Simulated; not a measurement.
What strain does to PbIF (P4/nmm)

A 6-atom cell of PbIF from a published structure, relaxed with r2SCAN+rVV10. The symmetry is P4/nmm (No. 129, tetragonal); a = 4.211 Å, c = 8.893 Å in the conventional setting, 26.29 Å³ an atom. Pb has 4 F at 2.55 Å and 4 I at 3.36 Å; I has 4 Pb at 3.36 Å; F has 4 Pb at 2.55 Å.

The axes x, y and z are those of this cell:
```xyz
6
Lattice="4.2113 0.0000 0.0000 0.0000 4.2113 0.0000 0.0000 0.0000 8.8930" Properties=species:S:1:pos:R:3 pbc="T T T"
Pb    2.1057    0.0000    1.4304
Pb    0.0000    2.1057    7.4625
I     2.1057    0.0000    5.9164
I     0.0000    2.1057    2.9766
F     0.0000    0.0000    0.0000
F     2.1057    2.1057    0.0000
```

Unstrained: PBE gives a direct gap of 1.814 eV at Z. With r2SCAN the gap is 2.178 eV and direct, at Z. HSE06 gives a direct gap of 2.618 eV at Z. Meshes: PBE 6×6×4, r2SCAN 6×6×4, HSE06 4×4×2. Strains are changes of length per length, and xy shears are angles. After each strain the atoms were relaxed again with r2SCAN+rVV10 within the symmetry that the strain leaves, so tilts or polar shifts that break it weren't tested; points keep the names that they have in the unstrained zone. Computed at 0 K without zero-point motion; spin polarisation is off.

Changes of the least gap in eV (an overlap counts as a negative gap):
```tsv
strain	volume change (%)	space group	PBE	r2SCAN	HSE06
xy shear, engineering strain (angle) +1.63 %	0.0	Cmme	-0.001	-0.001	-0.001
biaxial -5.69 % in x and y, z held	-11.1	P4/nmm	+0.106	+0.083	+0.019
isotropic +4.69 % on every length	+14.7	P4/nmm	+0.211	+0.214	+0.243
```

Xy shear, engineering strain (angle) +1.63 %. HSE06: the gap goes from 2.618 to 2.617 eV (-0.001 eV). Stress change with PBE, compression positive: xx +0.01, yy +0.01, zz +0.01, xy -0.38 GPa.

Biaxial -5.69 % in x and y, z held. HSE06: the gap goes from 2.618 to 2.637 eV (+0.019 eV). Stress change with PBE, compression positive: xx +7.23, yy +7.23, zz +4.25 GPa.

Isotropic +4.69 % on every length. HSE06: the gap goes from 2.618 to 2.861 eV (+0.243 eV); it turns from direct (Z) to indirect ((-0.083, -0.083, -1/2) → Z); least and direct gap lie within 0.04 eV, so its kind isn't settled. Stress change with PBE, compression positive: xx -3.41, yy -3.41, zz -1.70 GPa.

Spin-orbit coupling is left out; in compounds of Pb, Bi, Tl or Hg it can lower a gap by up to about 1 eV, split its edges or invert the bands.

Where an edge lies off the special points, it is a point of the mesh or the k point where a search put PBE's edge or least direct gap, reused for the other functionals, whose own edges may lie a little apart.

Coordinates of k points refer to the reciprocal vectors of the primitive cell of the runs.

The meshes of the hybrids are coarse, so their gaps aren't converged to the digits shown.

Wall times with 6 atoms in the input: PBE single point (4 runs), 7.8 to 9.6 s each; r2SCAN single point (4 runs), 17 to 23 s each; HSE06 single point (4 runs), 2 to 2.5 min each. They ran on 4 threads of Arm Neoverse N1. Launch command: `dft run input.yaml --threads 4 --pin off --max-ram 4608MiB --backend cpu --events-out ev --progress --plain --runs-dir out`. The times give a sense of scale, and aren't a controlled comparison. The hosts were shared, so the times are rough. The program was a development build.
